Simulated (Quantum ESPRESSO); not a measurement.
Crystal: Na3N.

```xyz
4
Lattice="4.4850 0.0000 0.0000 -2.2425 3.8841 0.0000 0.0000 0.0000 4.7592" Properties=species:S:1:pos:R:3 pbc="T T T"
Na    0.0000    0.0000    2.3796
Na    2.2425    1.2947    0.0000
Na    0.0000    2.5894    0.0000
N     0.0000    0.0000    0.0000
```

The cell comes from a database or a generator and needn't be the stable form of this composition.

| Quantity | Value |
| --- | --- |
| Program | Quantum ESPRESSO 7.5 |
| Task | single point |
| Functional | PBE |
| Potentials or basis | SSSP 1.3 efficiency PBE |
| Cutoff | 816 eV |
| Density cutoff | 6531 eV |
| k mesh | 7 × 7 × 6 |
| Occupations | fermi-dirac, width 0.05 eV |
| Spin | no spin polarisation |

On this cell: pressure 0.0 GPa; largest force under 0.003 eV/Å; band gap on the k mesh none (metal or under the smearing width).

The same run follows on a disturbed copy (atoms moved at random, drawn with an rms of 0.05 Å):

```
CELL_PARAMETERS angstrom
4.48495 0.00000 0.00000
-2.24248 3.88408 0.00000
0.00000 0.00000 4.75924
ATOMIC_POSITIONS crystal
Na 0.01302 0.00718 0.50450
Na 0.66122 0.33405 0.00307
Na 0.33143 0.66521 0.99961
N 0.00952 0.00796 0.00788
```

Question: What changes?

Answer: The energy (extrapolated to zero smearing) moves by +1.6 meV/atom; pressure 0.0 GPa; largest force 0.151 eV/Å; band gap on the k mesh none (metal or under the smearing width).

Forces in eV/Å, atoms in the order of the input:
```
Na  -0.051 -0.022  0.032
Na   0.124  0.021  0.047
Na  -0.005  0.065  0.040
N   -0.068 -0.064 -0.119
```

Stress tensor (GPa, compression positive):
```
 0.05 -0.11  0.00
-0.11 -0.06  0.00
 0.00  0.00  0.06
```

Of two timed runs behind this (PBE single point; inputs of 4 atoms), the shorter needed 77 s of wall time and the longer 4.4 min, on one thread of Intel Xeon Platinum 8488C (Sapphire Rapids). Launch command: `OMP_NUM_THREADS=1 pw.x -in pw.in > pw.out`. The hosts were shared, so the times are rough.
